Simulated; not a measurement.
The system is NiO.

```
CELL_PARAMETERS angstrom
0.00000 2.09131 2.09131
2.09131 0.00000 2.09131
2.09131 2.09131 0.00000
ATOMIC_POSITIONS crystal
Ni 0.00000 0.00000 0.00000
O 0.50000 0.50000 0.50000
```

Program: an electronic-structure code. Alike in all runs: task single point; potentials or basis built-in PAW; cell as given; k mesh 8 × 8 × 8; cutoff (eV) 420; smearing gaussian 0.05 eV.

**Question.** Order these runs on this cell by their pressure, lowest first.
A. level LDA; spin collinear, ferromagnetic start; fixed moment (μB) 3
B. level LDA+U; spin collinear, ferromagnetic start; U Ni d U = 8 eV; fixed moment (μB) 4; hubbard projectors ortho-atomic (the default); double counting fll (the default)
C. level PBE+U; spin non-collinear, random start, SOC; U Ni d U = 7 eV; hubbard projectors ortho-atomic (the default); double counting fll (the default)

**Answer.** C (13.4 GPa), A (16.1 GPa), B (70.3 GPa).

Caveats: the thresholds are loose for stress; the total moment is fixed, so each spin has its own Fermi level (some runs); a cell with one magnetic atom can't hold antiferromagnetic order, which such compounds often take (some runs); the PAW data sets come from PBE, with cores solved anew for the run's functional, which leaves a small shift of forces and pressure (some runs); the magnetic or orbital state may not be the lowest (some runs); the pressure on the cell as given is tens of GPa (some runs); moments are unreliable in this version under spin-orbit coupling with a hybrid or U, so they aren't listed (some runs).

Wall times with 2 atoms in the input: LDA single point, 1.2 s; LDA+U single point, 31 s; PBE+U single point with spin-orbit coupling, 66 s. They ran on 2 threads of Arm Neoverse V2. Launch command: `dft run input.yaml --threads 2 --pin off --max-ram 5632MiB --backend cpu --events-out ev --progress --plain --runs-dir out`. The times give a sense of scale, and aren't a controlled comparison. The hosts were shared with other jobs. The program was a development build.
